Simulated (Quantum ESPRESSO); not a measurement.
The system is SiRu.

```xyz
2
Lattice="2.9161 0.0000 0.0000 0.0000 2.9161 0.0000 0.0000 0.0000 2.9161" Properties=species:S:1:pos:R:3 pbc="T T T"
Ru    0.0000    0.0000    0.0000
Si    1.4581    1.4581    1.4581
```

The cell comes from a database or a generator and needn't be the stable form of this composition.

| Quantity | Value |
| --- | --- |
| Program | Quantum ESPRESSO 7.5 |
| Task | single point |
| Functional | PBE |
| Potentials or basis | SSSP 1.3 efficiency PBE |
| Cutoff | 816 eV |
| Density cutoff | 5987 eV |
| k mesh | 9 × 9 × 9 |
| Occupations | fermi-dirac, width 0.05 eV |
| Spin | no spin polarisation |

On this cell: pressure 5.4 GPa; largest force zero by symmetry; band gap on the k mesh none (metal or under the smearing width).

The same run follows on a disturbed copy (atoms moved at random, drawn with an rms of 0.05 Å):

```xyz
2
Lattice="2.9161 0.0000 0.0000 0.0000 2.9161 0.0000 0.0000 0.0000 2.9161" Properties=species:S:1:pos:R:3 pbc="T T T"
Ru   -0.0197   -0.0371   -0.0219
Si    1.4469    1.4952    1.4865
```

What does the disturbed cell give?

The energy (extrapolated to zero smearing) moves by +10.2 meV/atom; pressure 6.1 GPa; largest force 0.453 eV/Å; band gap on the k mesh none (metal or under the smearing width).

Forces in eV/Å, atoms in the order of the input:
```
Ru   0.044  0.372  0.254
Si  -0.044 -0.372 -0.254
```

Stress tensor (GPa, compression positive):
```
6.23 0.17 0.11
0.17 6.06 0.98
0.11 0.98 6.16
```

Of two timed runs behind this (PBE single point; inputs of 2 atoms), the shorter needed 17 s of wall time and the longer 98 s, on one thread of Arm Neoverse V1. Launch command of the longer: `OMP_NUM_THREADS=1 pw.x -in pw.in > pw.out`. The hosts were shared with other jobs, which can slow a run.
